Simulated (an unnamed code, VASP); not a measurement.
# CuSi23O48 (Cu_Si) in two plane-wave programs, part 2 of 2

Wanted: the spread between two codes on one cell, functional and k mesh. The cell is taken from a series of runs on this material, whose earlier steps may have relaxed, scaled, displaced or heated it; both programs get it as it stands.

VASP 6.6.1 and the unnamed code.

So far: The structure; VASP: single point, HSE06.

### 3. The unnamed code: single point, HSE06

Level of this step: the unnamed code beside VASP: Kohn-Sham DFT, plane waves, HSE06 (unnamed code).

The unnamed code runs on its PAW soft_1 files.

The same cell, functional, mesh and smearing now go to the unnamed code.

Input file input.yaml:

```yaml
crystal:
  checkpoint: "../qm1.relax_smeared.run"
  host: checkpoint
total_charge: -1
basis:
  ecutwfc: 420
  xc_grid: 2
hamiltonian:
  xc: hse06
  pseudopotentials: { kind: paw, paw: { folder: soft_1 } }
kpoints:
  mp_grid: { grid: [1, 1, 1] }
scf:
  occupations: { method: fermi_dirac, width: 0.01 }
  max_iter: 60
  exx: { ecutfock_ratio: 1 }
output:
  forces: true
  charged_corrections:
    epsilon: [2.49, 2.49, 2.52]
    static_epsilon: [4.63, 4.63, 4.85]
    defect_position: [0.261763, 0.261763, 0.5]
  eigenvalues: true
checkpoint:
  write: "../qm1.xf1.run"
  compress: false
  write_wavefunctions: false
  write_every: 100000
```

Started as:

```sh
dft run input.yaml --threads 8 --pin off --max-ram 17899MiB --backend cpu --events-out ev --progress --plain --runs-dir out
```

Numbers of over 12 decimals in the logs are rounded to 6 here.

What it wrote:

```text
settings of this run that can trade accuracy for cost: scf.exx.ecutfock_ratio: 1 (norm-conserving) | under the files' recommended ratio and basis.ecutrho_ratio (paw). Do not mix this run's numbers with those of runs without the same settings; the input reference describes each key
crystal.checkpoint: the structure is that of <dir>, a `relax` run, at its step 10: its result, under pbe at a charge of -1 e; 72 atoms read, 0 with a starting moment; this deck's functional is hse06; no density is read with it (checkpoint.read); crystal.structure_sha256 for this input is
exact exchange: scf.exx.singularity resolves to wigner_seitz, which cuts the screened interaction at the faces of the exchange supercell's Wigner-Seitz cell, so that each pair interacts once, at the shortest of its separations (the periodic images that this leaves out come, for a point-like exchange hole, to about 0.008 eV on a filled level). The cut falls within the interaction's reach, and what an exchange supercel [...]
Engine: dft, aarch64-unknown-linux-gnu
Pseudopotentials: kind: paw
Pseudopotential: Si, paw, valence charge 4, recommended cutoff 420 eV (normal), soft_1/Si.paw
Pseudopotential: O, paw, valence charge 6, recommended cutoff 420 eV (normal), soft_1/O.paw
Pseudopotential: Cu, paw, valence charge 19, recommended cutoff 420 eV (normal), soft_1/Cu.paw
Functional definition: HSE06
  parameter a = 0.25
  parameter omega = 0.11/bohr
  exchange = pbe_x - a*pbe_x_sr(omega) + a*exact_x_sr(omega)
  correlation = pbe_c
Crystal: 72 atoms, lattice volume = 962.197 Å³
Basis set: ecut = 420 eV, 18793 PW (Γ), exchange–correlation on 144×144×150 points (8 copies of the dense FFT grid, shifted against one another)
Bands: 272, of which v1, the nominal top of the filled ones, is band 200 counted from 1 (199 counted from 0)
Symmetry: 1 space group operations
Space group: P1 (ITA 1), of the structure as read, at distance tolerance 9.9e-5 Å
k-points: 1
Non-local potential: Si, projectors of the file, l = 0: 2, l = 1: 2, l = 2: 1
Non-local potential: O, projectors of the file, l = 0: 2, l = 1: 2, l = 2: 1
Non-local potential: Cu, projectors of the file, l = 0: 3, l = 1: 2, l = 2: 3, l = 3: 1
PAW form: soft (Blöchl's): semilocal exchange-correlation on the pseudo side does not see the compensation charge
PAW frozen core: Si, regenerated for the run's functional, and the local potential with it (the file was generated under x = pbe(κ = 0.804, μ = 0.219515), c = pbe(β = 0.066725))
PAW frozen core: O, regenerated for the run's functional, and the local potential with it (the file was generated under x = pbe(κ = 0.804, μ = 0.219515), c = pbe(β = 0.066725))
PAW frozen core: Cu, regenerated for the run's functional, and the local potential with it (the file was generated under x = pbe(κ = 0.804, μ = 0.219515), c = pbe(β = 0.066725))
PAW one-centre angular grid: Si, 110 points (default); XC on 64 Gauss nodes
PAW one-centre angular grid: O, 110 points (default); XC on 96 Gauss nodes
PAW one-centre angular grid: Cu, 590 points (default); XC on 64 Gauss nodes
Initial density: superposition of atomic densities (chi_scale 0.1, normalization cell, long waves kept (reshape's long-wave potential 0.54 eV rms))
Initial wavefunctions: pseudopotential atomic-orbital guess
Functional: x = pbe(κ = 0.804, μ = 0.219515), c = pbe(β = 0.066725), warm-up for x = pbe(κ = 0.804, μ = 0.219515) + 0.25 (exact − pbe) at short range (hse, ω = 0.207870 Å⁻¹), c = pbe(β = 0.066725); HSE06 as pw.x's `hse` composes it (authors' and Libxc's form: `xc: wpbeh`)
SCF iter   1: F=—  HF=-48591.807680 eV  |F-HF|=—  |Δ(HF+E_count)|=         —  Δρ=1.30e-1  dr2=1.68e2  ethr=1.00e-1  ⟨swp⟩=5.0  Hψ=952  notcnv=0
preconditioner: auto → Kerker (q_TF=auto, 2.357 Å⁻¹)  [metal: Δε(μ)=0.000 eV  Ē_g=17.506 eV  σ=0.010 eV  W_gap=0.01  n_scr=212 (ndim 8)  ℏωp=23.7 eV  f_vac=0.028  D(μ)=100.19/eV (n_scr^D=1304)]
[...]
hybrid outer 2: dexx = +8.903e-6 eV, tail = 1.38e-7 eV, Δε = 3.18e-3 eV (about 7.30e-5 eV left of the loop's levels), ΔF = 6.27e-3 eV/Å (tail 6.36e-4)
hybrid SCF converged: 2 outer / 18 inner (+13 warm-up), last move |dexx| = 8.90e-6 eV, tail = 1.38e-7 eV
Stability not checked: this state was not tested for a lower state beside it, because the functional holds exact exchange (a hybrid, or Hartree-Fock), whose exchange loop this test does not read (fock_operator; see scf.lower_state_search)
Free energy (F): -48558.140897 eV
Frozen-core exchange: fock
Harris-Foulkes:  -48558.140897 eV  (|F-HF|=1.62e-9)
Internal energy: -48558.140897 eV  (E = F + TS)
E sigma→0 (E₀):  -48558.140897 eV
Fermi energy:    2.889499 eV
--- Per-component energies (eV) ---
  E_band       = -3151.898850
  E_kinetic    = 9569.495837
  E_local      = -31778.047176  (includes V_loc(G=0)·N_el)
  E_nonlocal   = 3818.919018
  E_hartree    = 12271.599702
  E_xc         = -3891.257670
  E_vxc        = -4483.767394  (∫ρ·V_xc dr)
  E_exx        = -1202.741999  (= α·E_x^exact, valence–valence)
  E_paw        = -21177.355420  (= ΣΔE_a)
  E_vpaw       = -2416.252755  (= ΣTr[D̂ρ^β])
  E_aug_tail   = 0.040164  (compensation charges beyond the density's cutoff)
  E_ewald      = -16165.928747
  E_core_change = -2.864613  (= ΣΔE_core)
  E_smearing   = -0.000000  (= −TS)
  E_closure    = 0.000009  (closes the sum)
  E_deformation_potential = -11.204917  (in the stress; not in F)
  Σ components = -48558.140897   (vs F -48558.140897, Δ=-7.28e-12)
--- Forces (eV/Å), atoms counted from 1 ---
  atom   1  Si    -0.00249475     0.00971980    -0.02058662
  atom   2  Si    -0.01317092    -0.02290949    -0.00017649
  atom   3  Si    -0.03655318     0.00141770    -0.08417535
  atom   4  O      0.31103507    -0.08807497    -0.06634923
  atom   5  O      0.13025237    -0.28370331    -0.38022621
  atom   6  O     -0.10030504     0.26769279    -0.13138616
  atom   7  O      0.36810396    -0.15830102     0.36686885
  atom   8  O     -0.09198713    -0.28842199     0.09721640
  atom   9  O     -0.28343406     0.37103842     0.16524348
  atom  10  Si     0.02151745    -0.03097994     0.08294434
  atom  11  Cu     0.01216912     0.02586038    -0.00033188
  atom  12  Si     0.00956454     0.00228915     0.01999209
  atom  13  O      0.46340548    -0.05989662    -0.16470927
  atom  14  O     -0.20360888    -0.22395147    -0.09711793
  atom  15  O     -0.32092534     0.24226988    -0.36531377
  atom  16  O      0.28170510     0.04756592     0.13168294
  atom  17  O     -0.30807070    -0.02967198     0.38141274
  atom  18  O     -0.23138055     0.22533432     0.06569338
  atom  19  Si     0.04000600     0.00138575     0.01572764
  atom  20  Si    -0.00620527     0.00046347     0.00037751
  atom  21  Si    -0.06297497     0.04742857     0.07182444
  atom  22  O      0.27307810    -0.09177567    -0.13461898
  atom  23  O     -0.10486845    -0.20806660    -0.20375066
  atom  24  O     -0.09458861     0.29100809    -0.13687166
[...]
atom  65  Si     0.00623711     0.00992460     0.00012751
  atom  66  Si     0.01199865     0.00683526     0.00697835
  atom  67  O      0.24793435    -0.07007297    -0.10763865
  atom  68  O     -0.13199548    -0.21753340    -0.13271369
  atom  69  O     -0.05469707     0.26408700    -0.09007877
  atom  70  O      0.29518338     0.04167012     0.12594927
  atom  71  O     -0.06272787    -0.30575357     0.05882270
  atom  72  O     -0.19239340     0.21742668     0.11306183
  max |Σ_I F_I| component: 2.33e-4 eV/Å
--- Charged-cell corrections in eV (Makov–Payne, q = -1.000 e, ε = [2.490, 2.490, 2.520] of the electrons, [4.630, 4.630, 4.850] with the ions) ---
  F (periodic)     = -48558.140897  (uncorrected; the corrections below are reported, never added to it)
  E_corr1          = +0.827239  (monopole, q²α_M/2ε̄L, of the cell on which ε is isotropic)
  F Makov-Payne    = n/a  (the rows are of the electrons' constant alone; dft place-levels tells what screens the charge)
  no potential alignment in this run, which stands beside a crystal: run the host's input off dft write-host-input, and read the two finished runs by dft place-levels (neither reads a slab, a wire or a sheet, whose cell leaves a vacuum)
--- Band table (eV) ---
  k-point 0: bands = [... 196 lower, 1.1327, 1.4376, 1.5457, 1.6963, 4.0829, 8.1687, 10.1075, 10.1295, ... 68 higher]
settings of this run that can trade accuracy for cost: scf.exx.ecutfock_ratio: 1 (norm-conserving) | under the files' recommended ratio and basis.ecutrho_ratio (paw). Do not mix this run's numbers with those of runs without the same settings; the input reference describes each key
```

Elapsed: 66 s, on 8 threads of Arm Neoverse V2, shared host; peak memory 2.3 GiB.

### 4. Differences

Known differences besides the potentials themselves: exact exchange at q = 0 is treated differently, which shows on coarse meshes; VASP keeps PBE cores, the unnamed code makes them for the functional; the cutoff is 420 eV in the unnamed code and 520 eV in VASP (PREC = Accurate, projectors in real space); VASP takes a coarser grid for exact exchange (PRECFOCK = Fast). Total energies have different zeros and are not compared.

Compared:

```tsv
quantity	unnamed code	VASP	difference
gap on the k mesh (eV)	2.387	2.345	+0.042
```

Forces on 9 of the 72 atoms, those with the largest forces and the largest differences (eV/Å; atoms numbered as in POSCAR):

```tsv
atom	unnamed code x, y, z	VASP x, y, z
Si8	-0.063, 0.047, 0.072	-0.103, 0.056, 0.015
Si15	0.072, -0.031, -0.072	0.098, -0.062, -0.014
O25	0.130, -0.284, -0.380	0.104, -0.235, -0.367
O27	0.368, -0.158, 0.367	0.340, -0.152, 0.328
O29	-0.283, 0.371, 0.165	-0.303, 0.374, 0.173
O30	0.463, -0.060, -0.165	0.477, -0.076, -0.176
O32	-0.321, 0.242, -0.365	-0.300, 0.220, -0.325
O34	-0.308, -0.030, 0.381	-0.254, -0.028, 0.367
O56	-0.147, 0.208, -0.252	-0.164, 0.226, -0.261
```

The forces differ by 19 meV/Å r.m.s., which is 10.8 % of the r.m.s. force of 0.173 eV/Å (both taken over all components). A gap on the mesh is an upper bound, since the band edges may lie between its points. The cell carries a charge of -1 e against a uniform background, so its pressure also hangs on how the neutralising background is counted, and in a defect's cell a gap may be the spacing between its levels.

### 5. Outcome

* r.m.s. force difference (single point, HSE06): 19 meV/Å
* difference in gap on the k mesh (single point, HSE06): 0.042 eV

What this shows: The r.m.s. force difference is 19 meV/Å (single point, HSE06), beyond the 12 meV/Å picked in this series as the mark of a large difference. The data sets hold unlike numbers of valence electrons (400 in the unnamed code and 392 in VASP), so part of the differences may come from the potentials. What causes the difference of the single point, HSE06 pair stays open here. How closely two codes agree says nothing of how well the functional describes the real material.

[Lines on the potential files, build, host, timing and source positions are cut from VASP's logs without a mark.]

[Logs are printed without paths, hosts, clocks, repeated set-up lines and the standing remarks that a program may print on its own settings, such as how far it seeks lower states.]

[Hosts, paths, dates, database ids (printed as entryN), source tags and the programs' standing remarks are cut or masked in the printed files.]

[VASP runs that did not converge can be left out without a line of their own.]
